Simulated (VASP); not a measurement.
Input of a VASP 6.6.1 run:

File INCAR:

```
  ALGO = Normal
  EDIFF = 1E-7
  ENCUT = 520
  GGA = PE
  ISIF = 2
  ISMEAR = 0
  LASPH = T
  LCHARG = T
  LELF = T
  LREAL = F
  LVHAR = T
  LWAVE = F
  NBANDS = 26
  NELM = 60
  PREC = Accurate
  SIGMA = 0.017
```

Contents of KPOINTS:

```
k-points
0
Gamma
  8 8 4
```

Contents of POSCAR:

```
GaP
1.0
    3.8417188846      0.0000000000      0.0000000000
   -1.9208594423      3.3270261483      0.0000000000
    0.0000000000      0.0000000000      6.3329327300
Ga P
2 2
Direct
    0.3333333333      0.6666666667      0.0000544900
    0.6666666667      0.3333333333      0.5000544900
    0.3333333333      0.6666666667      0.3739455100
    0.6666666667      0.3333333333      0.8739455100
```

Potentials or basis: VASP PAW PBE potentials, release 64 (Ga_d, P).

Run with:

```bash
$ cat potpaw_PBE.64/Ga_d/POTCAR potpaw_PBE.64/P/POTCAR > POTCAR
$ mpirun -np 1 vasp_std > vasp.out
```

Q: What does it give for the band gap on the k mesh?

A: 1.37 eV, direct.

Q: What does it give for the pressure?

A: 2.5 GPa.

Forces on the atoms (eV/Å):
```
Ga   0.000  0.000  0.002
Ga   0.000  0.000  0.002
P    0.000  0.000 -0.002
P    0.000  0.000 -0.002
```

A k mesh can miss the band edges. A hybrid or GW would open this gap; PBE tends to underestimate it.

Timing: the PBE single point behind this (4 atoms in its input) took 47 s (wall time) on one MPI rank of AMD EPYC 9R45 (Zen 5). The host was shared with other jobs.
